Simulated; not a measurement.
**Two inputs for KAlH₄**

This input was run with an electronic-structure code:

```yaml
crystal:
  lattice:
    - [8.76807293, 0.0, 0.0]
    - [0.0, 5.72012801, 0.0]
    - [0.0, 0.0, 7.27132597]
  atoms:
    - { symbol: K, position: [0.82354308, 0.75, 0.83462812] }
    - { symbol: K, position: [0.17645692, 0.25, 0.16537188] }
    - { symbol: K, position: [0.67645692, 0.25, 0.33462812] }
    - { symbol: K, position: [0.32354308, 0.75, 0.66537188] }
    - { symbol: Al, position: [0.56879377, 0.25, 0.82055196] }
    - { symbol: Al, position: [0.43120623, 0.75, 0.17944804] }
    - { symbol: Al, position: [0.93120623, 0.75, 0.32055196] }
    - { symbol: Al, position: [0.06879377, 0.25, 0.67944804] }
    - { symbol: H, position: [0.9221465, 0.97936234, 0.18920094] }
    - { symbol: H, position: [0.0778535, 0.47936234, 0.81079906] }
    - { symbol: H, position: [0.5778535, 0.02063766, 0.68920094] }
    - { symbol: H, position: [0.4221465, 0.52063766, 0.31079906] }
    - { symbol: H, position: [0.0778535, 0.02063766, 0.81079906] }
    - { symbol: H, position: [0.9221465, 0.52063766, 0.18920094] }
    - { symbol: H, position: [0.4221465, 0.97936234, 0.31079906] }
    - { symbol: H, position: [0.5778535, 0.47936234, 0.68920094] }
    - { symbol: H, position: [0.71594129, 0.25, 0.95566962] }
    - { symbol: H, position: [0.28405871, 0.75, 0.04433038] }
    - { symbol: H, position: [0.78405871, 0.75, 0.45566962] }
    - { symbol: H, position: [0.21594129, 0.25, 0.54433038] }
    - { symbol: H, position: [0.09001776, 0.75, 0.43397722] }
    - { symbol: H, position: [0.90998224, 0.25, 0.56602278] }
    - { symbol: H, position: [0.40998224, 0.25, 0.93397722] }
    - { symbol: H, position: [0.59001776, 0.75, 0.06602278] }
kpoints:
  mp_grid: { grid: [3, 5, 4] }
scf:
  occupations: { method: fermi_dirac, width: 0.02 }
  initial_density: { chi_scale: 0.0 }
hamiltonian:
  xc: r2scan
  pseudopotentials: { kind: paw }
output:
  forces: true
  stress: true
  populations: true
  efg:
    quadrupole_moments_barn: { K: 0.0603, Al: 0.1466, H: 0.00285783 }
    contact_densities: true
```

```sh
dft run input.yaml --threads 4 --pin off --max-ram 10240MiB --backend cpu --events-out ev --progress --plain --runs-dir out
```

It converged. Of its output the block on the nuclei alone is shown, without the SCF iterations, energies, forces and stress (one atom of each set):

```
--- PAW observables at the nuclei: V_zz in 10²¹ V/m², potentials from the cell's mean, atoms counted from 1 ---
  atom   1  K  V_zz =    -0.704761   η = 0.5563   by run symmetry: allowed   C_q = -1.0276 MHz
            electrostatic potential = -2060.064558 V   contact ρ = 34722.842355 e/Å³
  atom   5  Al V_zz =    -0.337851   η = 0.4581   by run symmetry: allowed   C_q = -1.1976 MHz
            electrostatic potential = -1223.068969 V   contact ρ = 10065.654106 e/Å³
  atom   9  H  V_zz =    +0.882873   η = 0.0439   by run symmetry: allowed   C_q = +0.0610 MHz
            electrostatic potential = -38.025214 V   contact ρ = 2.934750 e/Å³
  atom  17  H  V_zz =    +0.899659   η = 0.0332   by run symmetry: allowed   C_q = +0.0622 MHz
            electrostatic potential = -38.000609 V   contact ρ = 2.908277 e/Å³
  atom  21  H  V_zz =    +1.024651   η = 0.0001   by run symmetry: allowed   C_q = +0.0708 MHz
            electrostatic potential = -37.938989 V   contact ρ = 2.919235 e/Å³
```

Q: Can these gradients be trusted, and how do they compare with a run on standard settings?

A: Yes, as results of these settings. Against the standard input the change is `scf.initial_density.chi_scale`: not typed → 0.0; `hamiltonian.xc`: pbe → r2scan. A site carries the number of its first atom; V_zz in 10²¹ V/m².

| site | atom | V_zz standard | η standard | V_zz here | η here |
| --- | --- | --- | --- | --- | --- |
| K | 1 | -0.62 | 0.56 | -0.70 | 0.56 |
| Al | 5 | -0.35 | 0.48 | -0.34 | 0.46 |
| H9 | 9 | 0.89 | 0.04 | 0.88 | 0.04 |
| H17 | 17 | 0.90 | 0.03 | 0.90 | 0.03 |
| H21 | 21 | 1.02 | 0.00 | 1.02 | 0.00 |

The largest change of V_zz is on K, from -0.62 to -0.70. In per cent, |V_zz| changes by +13 on K, 0 on H (all sites that start above 0.5). The cutoff that the program takes moves with it, from 420 to 500 eV. SCF iterations: 6 and 7.

Run time: one of the runs behind this (24 atoms in its input), took 11 s (wall time) on 4 threads of Intel Xeon Platinum 8488C (Sapphire Rapids), with a peak memory of 1.7 GiB. The host was shared, and the program was a development build.
